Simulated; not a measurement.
Theory: DFT r2SCAN, scalar-relativistic, plane waves, PAW.

Structure of Zr3Ag:

```
Zr Ag
1.0
     4.39941    0.00000    0.00000
     0.00000    4.39941    0.00000
     0.00000    0.00000    4.39397
Zr Ag
3 1
Cartesian
  2.1997 2.1997 0.0000
  0.0000 2.1997 2.1970
  2.1997 0.0000 2.1970
  0.0000 0.0000 0.0000
```

Cutoff 500 eV; k points 10×10×10 on the computed 4-atom cell (Γ-centred); Gaussian smearing, width 0.10 eV; no spin polarisation.

Levels along Γ–X–M–Γ–Z–R–A–Z | X–R | M–A, in eV from the Fermi level, sorted by energy at each point. Points in fractions of the primitive reciprocal vectors: Γ (0.000 0.000 0.000), X (0.000 0.500 0.000), M (0.500 0.500 0.000), Z (0.000 0.000 0.500), R (0.000 0.500 0.500), A (0.500 0.500 0.500).
```
point k (1/Å, with 2π) band 24  band 25  band 26  band 27  band 28  band 29  band 30
    Γ             0.000    -0.96    -0.96    -0.96    -0.34    -0.34     2.75     2.75
    -             0.102    -0.97    -0.94    -0.94    -0.42    -0.30     2.44     2.46
    -             0.204    -0.97    -0.89    -0.89    -0.66    -0.19     1.98     1.99
    -             0.306    -1.04    -0.98    -0.83    -0.83     0.00     1.57     1.58
    -             0.408    -1.53    -0.99    -0.77    -0.77     0.26     1.28     1.29
    -             0.510    -1.99    -1.01    -0.74    -0.74     0.57     1.13     1.14
    -             0.612    -2.13    -1.01    -0.75    -0.74     0.86     1.09     1.10
    X             0.714    -2.11    -1.02    -0.75    -0.74     0.99     1.10     1.10
    -             0.816    -2.06    -0.99    -0.81    -0.75     0.92     0.95     1.11
    -             0.918    -1.93    -0.98    -0.90    -0.78     0.61     0.79     1.12
    -             1.020    -1.71    -1.23    -0.82    -0.77     0.30     0.54     1.15
    -             1.122    -1.54    -1.45    -0.88    -0.62     0.05     0.26     1.20
    -             1.224    -1.86    -1.20    -0.94    -0.47    -0.13     0.03     1.26
    -             1.326    -2.14    -1.06    -0.98    -0.36    -0.19    -0.13     1.32
    M             1.428    -2.27    -1.03    -1.00    -0.32    -0.18    -0.18     1.35
    -             1.573    -2.15    -1.08    -0.98    -0.37    -0.17    -0.10     1.12
    -             1.717    -1.84    -1.25    -1.02    -0.26    -0.18     0.16     0.63
    -             1.861    -1.44    -1.25    -1.11    -0.26     0.11     0.14     0.66
    -             2.005    -1.14    -1.04    -1.00    -0.34    -0.34     0.73     1.37
    -             2.150    -1.08    -0.88    -0.69    -0.68    -0.33     1.45     1.68
    -             2.294    -1.00    -0.93    -0.89    -0.44    -0.32     2.23     2.23
    Γ             2.438    -0.96    -0.96    -0.96    -0.34    -0.34     2.75     2.75
    -             2.540    -0.96    -0.94    -0.94    -0.41    -0.31     2.44     2.44
    -             2.642    -0.97    -0.90    -0.90    -0.65    -0.19     1.98     1.98
    -             2.744    -1.03    -0.98    -0.83    -0.83     0.00     1.57     1.57
    -             2.847    -1.53    -0.99    -0.77    -0.77     0.26     1.28     1.28
    -             2.949    -1.99    -1.00    -0.74    -0.74     0.56     1.13     1.13
    -             3.051    -2.13    -1.01    -0.74    -0.74     0.86     1.09     1.09
    Z             3.153    -2.11    -1.01    -0.75    -0.75     0.99     1.09     1.09
    -             3.255    -2.06    -0.98    -0.81    -0.76     0.92     0.94     1.10
    -             3.357    -1.92    -0.98    -0.90    -0.79     0.61     0.79     1.12
    -             3.459    -1.70    -1.23    -0.83    -0.77     0.31     0.54     1.15
    -             3.561    -1.53    -1.44    -0.89    -0.62     0.05     0.26     1.19
    -             3.663    -1.85    -1.20    -0.95    -0.47    -0.13     0.03     1.25
    -             3.765    -2.14    -1.05    -0.99    -0.37    -0.19    -0.12     1.32
    R             3.867    -2.27    -1.03    -1.01    -0.33    -0.18    -0.18     1.34
    -             3.969    -2.21    -1.09    -0.90    -0.22    -0.18    -0.17     1.28
    -             4.071    -2.06    -1.21    -0.62    -0.17    -0.16     0.02     1.17
    -             4.173    -1.87    -1.33    -0.28    -0.12    -0.11     0.34     1.10
    -             4.275    -1.70    -1.43     0.00     0.01     0.06     0.71     1.07
    -             4.377    -1.59    -1.49     0.22     0.22     0.34     1.08     1.09
    -             4.479    -1.55    -1.53     0.46     0.46     0.52     1.07     1.09
    A             4.581    -1.54    -1.54     0.57     0.57     0.57     1.06     1.07
    -             4.726    -1.56    -1.43     0.34     0.39     0.45     1.07     1.07
    -             4.870    -1.69    -1.09    -0.18     0.13     0.22     0.76     0.98
    -             5.014    -1.89    -0.77    -0.59    -0.01     0.15     0.19     0.80
    -             5.158    -1.81    -1.30    -0.39    -0.24    -0.02     0.56     0.70
    -             5.303    -1.73    -1.40    -0.76    -0.49     0.51     0.77     0.77
    -             5.447    -2.01    -0.95    -0.95    -0.68     0.91     0.93     0.93
    Z             5.591    -2.11    -1.01    -0.75    -0.75     0.99     1.09     1.09
    X             5.591    -2.11    -1.02    -0.75    -0.74     0.99     1.10     1.10
    -             5.693    -2.06    -0.99    -0.80    -0.76     0.92     0.95     1.10
    -             5.795    -1.92    -0.97    -0.90    -0.79     0.61     0.79     1.12
    -             5.897    -1.71    -1.23    -0.83    -0.78     0.31     0.54     1.15
    -             6.000    -1.53    -1.44    -0.89    -0.62     0.05     0.26     1.19
    -             6.102    -1.85    -1.20    -0.95    -0.47    -0.13     0.03     1.25
    -             6.204    -2.14    -1.06    -0.99    -0.37    -0.18    -0.13     1.31
    R             6.306    -2.27    -1.03    -1.01    -0.33    -0.18    -0.18     1.34
    M             6.306    -2.27    -1.03    -1.00    -0.32    -0.18    -0.18     1.35
    -             6.408    -2.22    -1.09    -0.89    -0.22    -0.18    -0.18     1.28
    -             6.510    -2.07    -1.21    -0.61    -0.16    -0.16     0.02     1.17
    -             6.612    -1.88    -1.32    -0.27    -0.12    -0.12     0.34     1.10
    -             6.715    -1.71    -1.42     0.01     0.01     0.07     0.71     1.08
    -             6.817    -1.60    -1.49     0.22     0.22     0.34     1.09     1.09
    -             6.919    -1.55    -1.52     0.46     0.46     0.51     1.09     1.09
    A             7.021    -1.54    -1.54     0.57     0.57     0.57     1.06     1.07
```

Cost: a run of the r2SCAN single point behind this (4 atoms in its input) took 2.7 min (wall time) on one thread of Arm Neoverse V1, with a peak memory of 1 GiB. Launch command: `dft run input.yaml --threads 1 --pin off --max-ram 2560MiB --backend cpu --events-out ev --progress --plain --runs-dir out`. The host was shared with other jobs. The program was a development build.
